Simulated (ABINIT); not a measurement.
CrBr2:

```xyz
3
Lattice="3.7447 -1.8311 0.0000 3.7447 1.8311 0.0000 -0.7268 0.0000 6.4659" Properties=species:S:1:pos:R:3 pbc="T T T"
Br    2.0956    0.0000    4.9579
Br    4.6669    0.0000    1.5080
Cr    0.0000    0.0000    0.0000
```

The cell is a database's computed one.

Base run:

- Program: ABINIT 10.8.3 (patched build)
- Functional: LDA
- Potentials or basis: JTH PAW LDA v2.0
- Cutoff: 626 eV
- k mesh: 7 × 7 × 3
- Occupations: fermi-dirac, width 0.05 eV
- Spin: collinear spin, ferromagnetic start
- Starting moments: [0.0, 0.0, 3.0] μB

Its results: band gap on the k mesh 0.32 eV, indirect (least direct gap 0.53 eV); pressure -4.0 GPa; net moment 4.00 μB per cell; site moments Br -0.01; Cr +3.44 μB; largest force 0.526 eV/Å.

**Question.** The run is repeated on the same cell with these changes: functional from LDA to PBEsol; potentials or basis from JTH PAW LDA v2.0 to JTH PAW PBE v2.0. What comes out?

**Answer.** Band gap on the k mesh 0.46 eV, indirect (least direct gap 0.67 eV); pressure -2.2 GPa; net moment 4.00 μB per cell; site moments Br -0.02; Cr +3.45 μB; largest force 0.359 eV/Å.

Caveats: the PAW data sets were made with another functional, which shifts forces and pressure a little (some runs); this functional lacks dispersion, which binds the layers, so the pressure and a relaxed spacing across them are unreliable (some runs).

A k mesh can miss the band edges.

Wall-clock times with 3 atoms in the input: LDA band structure, 69 s; PBEsol band structure, 2.6 min. They ran on 4 MPI ranks of Intel Xeon 6975P-C (Granite Rapids). Launch command: `mpirun --bind-to none -np 4 abinit run.abi > log 2>&1`. This isn't a like-for-like benchmark. The hosts were shared with other jobs, which can slow a run.
